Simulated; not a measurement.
Runs of the program on LiO. Symmetry: Pm-3m, No. 221, cubic system. Conventional cell: a = 2.538 Å, b = 2.538 Å, c = 2.538 Å, α = 90.00°, β = 90.00°, γ = 90.00°. Around O (site symmetry m-3m) lie 8 Li at 2.20 Å. Li (site symmetry m-3m) is surrounded by 8 O at 2.20 Å. The cell comes from a database or a generator and needn't be the stable form of this composition.

| level | cutoff (eV) | gap on the mesh (eV) | pressure (GPa) | relaxed volume (Å³/atom) |
| --- | --- | --- | --- | --- |
| PBEsol | 420 | none | 0.0 | 7.39 |
| BLYP+D4 | 420 | none | 0.0 | 7.64 |
| BLYP+D3(BJ) | 420 | none | 0.0 | 7.16 |
| LDA | 420 | none | 0.0 | (b) |
| r2SCAN+D3(BJ)+ATM | 500 | none | 0.0 | 7.34 |
| r2SCAN+D3(BJ) | 500 | none | 0.0 | (a) |
| r2SCAN+D4 | 500 | none | 0.0 | 7.38 |
| BLYP | 420 | none | 0.0 | (c) |

Alike in all rows: task relaxation of cell and atoms; potentials or basis built-in PAW; no spin polarisation; cell relaxed; k mesh 10 × 10 × 10; smearing fermi-dirac 0.05 eV.

Problem. Fill in the values left out.

Solution. (a) 7.27; (b) 6.99; (c) 7.96.

Caveats: the plane-wave basis is chosen anew once the cell has moved, so the energies of steps on either side of that aren't comparable; an odd number of electrons without spin polarisation forces a metal; a magnetic or distorted state may lie lower; the PAW data sets come from PBE, with cores solved anew for the run's functional, which leaves a small shift of forces and pressure; pairwise dispersion overbinds metals, which lowers pressure and volume (some runs); the potentials were made for another functional, which shifts forces and pressure (some runs).

A k mesh can miss the band edges.

A gap of «none» marks a metal or a gap under the smearing width.

Not every run made on this cell is shown here.

Timing: 8 timed runs behind this (inputs of 2 atoms) needed 2.9 to 9.6 s of wall time each (median 4.8 s), on 2 threads of Arm Neoverse V1 or Intel Xeon at 2.7 GHz. Of these: BLYP cell relaxation, 2.9 s; PBEsol cell relaxation, 3 s; LDA cell relaxation, 3.1 s; r2SCAN+D3(BJ) cell relaxation, 5.5 s; BLYP+D4 cell relaxation, 7.1 s; r2SCAN+D4 cell relaxation, 9.6 s. Each time covers all that its run computed. The hosts were shared with other jobs. The program was a development build.
